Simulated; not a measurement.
**How far is PAW off for ZnS?**

```
CELL_PARAMETERS angstrom
0.00000 2.70465 2.70465
2.70465 0.00000 2.70465
2.70465 2.70465 0.00000
ATOMIC_POSITIONS crystal
Zn 0.00000 0.00000 0.00000
S 0.75000 0.75000 0.75000
```

Atom numbers follow the list: Zn1, S2.

The conventional cell has a = 5.409 Å, b = 5.409 Å, c = 5.409 Å, α = 90.00°, β = 90.00°, γ = 90.00°. Zn (atom 1) has 4 S at 2.34 Å as nearest neighbours. Around S (atom 2) lie 4 Zn at 2.34 Å.

The cell is COD entry 9000107, as deposited and not checked against the literature; nothing was relaxed.

Methods: DFT, PBE, PAW with the program's default frozen-core files, scalar-relativistic; DFT, PBE, all-electron LAPW, scalar-relativistic.

For PAW: a Γ-centred 8×8×8 k mesh, Fermi–Dirac smearing of 0.01 eV, cutoff 420 eV, no spin polarisation. LAPW targets a basis error of 0.25 meV/atom. The runs share mesh, smearing and spin set-up. Plane-wave (PAW) pressures include the program's estimate of the Pulay term.

Stress and pressure are positive in compression.

Levels count from the top of the valence band.

PAW results:

| quantity | PAW |
| --- | --- |
| pressure (GPa) | 1.37 |
| band gap (eV) | 2.097 |
| highest filled level at Γ (eV) | 0.000 |
| lowest empty level at Γ (eV) | 2.097 |
| highest filled level at L (eV) | -0.862 |
| lowest empty level at L (eV) | 3.299 |
| highest filled level at K (eV) | -1.797 |
| lowest empty level at K (eV) | 4.126 |

(1) What does LAPW (all electrons) give for the same quantities?

## Answers

(1) 
```json
{"quantity": "pressure (GPa)", "LAPW": "1.39"}
{"quantity": "band gap (eV)", "LAPW": "2.100"}
{"quantity": "highest filled level at Γ (eV)", "LAPW": "0.000"}
{"quantity": "lowest empty level at Γ (eV)", "LAPW": "2.100"}
{"quantity": "highest filled level at L (eV)", "LAPW": "-0.861"}
{"quantity": "lowest empty level at L (eV)", "LAPW": "3.302"}
{"quantity": "highest filled level at K (eV)", "LAPW": "-1.795"}
{"quantity": "lowest empty level at K (eV)", "LAPW": "4.128"}
```

Of two timed runs behind this (inputs of 2 atoms), the shorter needed 17 s of wall time and the longer 22 s, on one thread (processor not recorded). Launch command: `dft run input.yaml --threads 1 --pin off --max-ram 2048MiB --backend cpu --events-out ev --progress --plain --runs-dir out`. The program was a development build.
